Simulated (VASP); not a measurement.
Te2Pd: density of states with LDA

Te2Pd:

```
Te Pd
1.0
     4.01133    0.00000    0.00000
    -2.00566    3.47391    0.00000
     0.00000    0.00000    5.03092
Te Pd
2 1
Direct
  0.33333 0.66667 0.26801
  0.66667 0.33333 0.73199
  0.00000 0.00000 0.00000
```

- Program: VASP 6.6.1
- Task: density of states
- Functional: LDA
- Potentials or basis: VASP PAW LDA potentials, release 64 (Te, Pd)
- Cutoff: 520 eV
- k mesh: 12 × 12 × 8
- Occupations: gaussian, width 0.1 eV
- Spin: no spin polarisation
- k mesh for the DOS: 18 × 18 × 12
- Occupations for the DOS: tetrahedron
- Further INCAR settings: ALGO = Fast; EDIFF = 1e-07; NBANDS = 18

```json
{
 "Valence electrons inside the program's atomic spheres": "Te 3.35; Pd 9.63"
}
```

Levels at points of the mesh, in eV from the Fermi level:
```csv
k point,band 9,band 10,band 11,band 12,band 13,band 14
"(0.00, 0.00, 0.00)",-0.10,-0.10,0.58,0.58,1.95,2.90
"(0.50, 0.00, 0.00)",-3.22,-2.93,-2.44,-0.03,2.50,3.90
"(0.00, 0.00, 0.50)",-1.05,-1.05,-0.85,1.97,1.97,4.63
"(0.50, 0.00, 0.50)",-2.98,-1.89,-0.35,0.00,1.38,4.74
```

States per cell in windows of 0.5 eV (zero at the Fermi level; states under -8 eV left out):
```
from (eV)  total  Pd3_d  Te1_p  Te2_p  Pd3_p  Pd3_s  Te1_d
     -8.0   0.00   0.00   0.00   0.00   0.00   0.00   0.00
     -7.5   0.00   0.00   0.00   0.00   0.00   0.00   0.00
     -7.0   0.02   0.00   0.00   0.00   0.00   0.00   0.00
     -6.5   0.68   0.13   0.09   0.09   0.01   0.05   0.00
     -6.0   1.68   0.42   0.23   0.23   0.04   0.07   0.00
     -5.5   1.39   0.67   0.15   0.15   0.01   0.02   0.00
     -5.0   1.87   0.94   0.18   0.18   0.03   0.04   0.01
     -4.5   1.36   0.73   0.11   0.11   0.02   0.04   0.01
     -4.0   2.83   1.96   0.14   0.14   0.04   0.04   0.01
     -3.5   1.96   1.46   0.07   0.07   0.02   0.05   0.01
     -3.0   1.63   0.85   0.14   0.14   0.05   0.05   0.01
     -2.5   1.42   0.55   0.18   0.18   0.08   0.02   0.01
     -2.0   1.04   0.28   0.17   0.17   0.07   0.01   0.00
     -1.5   0.91   0.18   0.16   0.16   0.07   0.01   0.01
     -1.0   0.64   0.10   0.13   0.13   0.05   0.01   0.00
     -0.5   0.58   0.13   0.10   0.10   0.03   0.01   0.00
      0.0   0.86   0.21   0.15   0.15   0.03   0.01   0.01
      0.5   0.69   0.17   0.13   0.13   0.02   0.01   0.01
      1.0   0.80   0.17   0.16   0.16   0.02   0.01   0.01
      1.5   0.99   0.20   0.22   0.22   0.02   0.01   0.01
      2.0   0.58   0.11   0.14   0.14   0.01   0.00   0.00
      2.5   0.05   0.01   0.01   0.01   0.00   0.00   0.00
      3.0   0.02   0.00   0.00   0.00   0.00   0.00   0.00
      3.5   0.12   0.01   0.00   0.00   0.00   0.01   0.01
      4.0   0.82   0.06   0.04   0.04   0.03   0.10   0.06
      4.5   0.80   0.04   0.04   0.04   0.04   0.08   0.06
      5.0   1.13   0.05   0.06   0.06   0.06   0.11   0.08
      5.5   0.95   0.05   0.05   0.05   0.05   0.09   0.07
      6.0   0.79   0.03   0.03   0.03   0.07   0.03   0.07
      6.5   0.82   0.03   0.03   0.03   0.09   0.02   0.08
      7.0   1.21   0.04   0.05   0.05   0.13   0.02   0.13
      7.5   1.04   0.03   0.05   0.05   0.10   0.03   0.11
```

Run time: 6.2 min on 1 thread of Intel(R) Xeon(R) Platinum 8488C (Sapphire Rapids), on a shared host, peak memory 0.56 GiB.

 The run has no spin-orbit coupling, so splittings on Te are missing.
